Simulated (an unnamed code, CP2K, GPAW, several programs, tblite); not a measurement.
# Many methods on one cell: PdP2 (C2/c)

PdP2 (C2/c) from a database structure, relaxed with r2SCAN in the unnamed code, was computed with several methods. The symmetry is C2/c (No. 15, monoclinic); conventional cell a = 6.892 Å, b = 5.864 Å, c = 5.886 Å, β = 121.7°, 16.87 Å³ an atom. P has 2 P at 2.21–2.23 Å and 2 Pd at 2.35 Å; Pd has 4 P at 2.35 Å. Calculated for a static, non-magnetic cell.

```
P Pd
1.0
     3.44593   -2.93219   -0.00012
     3.44593    2.93219   -0.00012
    -3.09177    0.00000    5.00914
P Pd
4 2
Direct
  0.06218 0.31038 0.33402
  0.68962 0.93782 0.16598
  0.31038 0.06218 0.83402
  0.93782 0.68962 0.66598
  0.50000 0.00000 0.50000
  0.00000 0.50000 0.00000
```

Gaps and times are for a single point on this cell; volume and bulk modulus come from each method's own relaxation or energy curve at fixed shape, which is too stiff where a cell has free coordinates or axes. Times are rough, from shared hosts (Arm Neoverse V1), and each method has its own mesh and cell size. A double dagger marks a value from a curve with shape and coordinates held. GFN1-xTB (tblite), GFN2-xTB (tblite) treat a cluster of cells at its zone centre, which samples few k points: where these miss a band edge, the gap comes out too large for that reason alone. Gaps from k meshes are read at a limited set of points (mesh, symmetry points, PBE's band edges), so each method's own least gap may be somewhat smaller. xTB and the PM methods were fitted mostly to molecules, and can miss a solid's gap by electronvolts. Minimal bases can be far off for gaps. GLLB-SC's gap includes the derivative discontinuity. d marks a direct gap, i an indirect one (no mark: not told apart), a dash a value that wasn't computed or didn't pass its checks.

| method | kind | gap (eV) | own volume (Å³/atom) | bulk modulus (GPa) | atoms computed | processor time |
| --- | --- | --- | --- | --- | --- | --- |
| light PBE (260 eV and a coarse mesh) | light plane-wave | 0.39 i | – | – | 6 | 1.5 s |
| GFN1-xTB (tblite) | tight binding | 0.41 | 16.59‡ | 126‡ | 96 | – |
| PBE/SZV (CP2K) | small basis | 0.66 i | – | – | 6 | – |
| GFN2-xTB (tblite) | tight binding | 0.32 | 16.76‡ | 116‡ | 96 | – |
| PBE | semilocal | 0.33 i | 17.13 | 126‡ | 6 | 16 s |
| PBE/DZVP (CP2K) | small basis | 0.29 i | 17.23‡ | 124‡ | 6 | – |
| r2SCAN | semilocal | 0.55 i | 16.87 | 137‡ | 6 | 39 s |
| GLLB-SC (GPAW) | model potential | 0.89 | – | – | 6 | – |

Against r2SCAN (0.55 eV) and with closed or daggered gaps left aside, the nearest gap at the points sampled is that of PBE/SZV (CP2K) (+0.11 eV) and the farthest that of GLLB-SC (GPAW) (+0.34 eV). r2SCAN is only a yardstick of convenience: semilocal gaps usually lie below measured ones, which GLLB-SC and hybrids aim to mend.

Volumes against r2SCAN's: PBE +1.6 %.

Runs without a result: PM7 (MOPAC) (single point, out of time).

Spin-orbit coupling is left out.
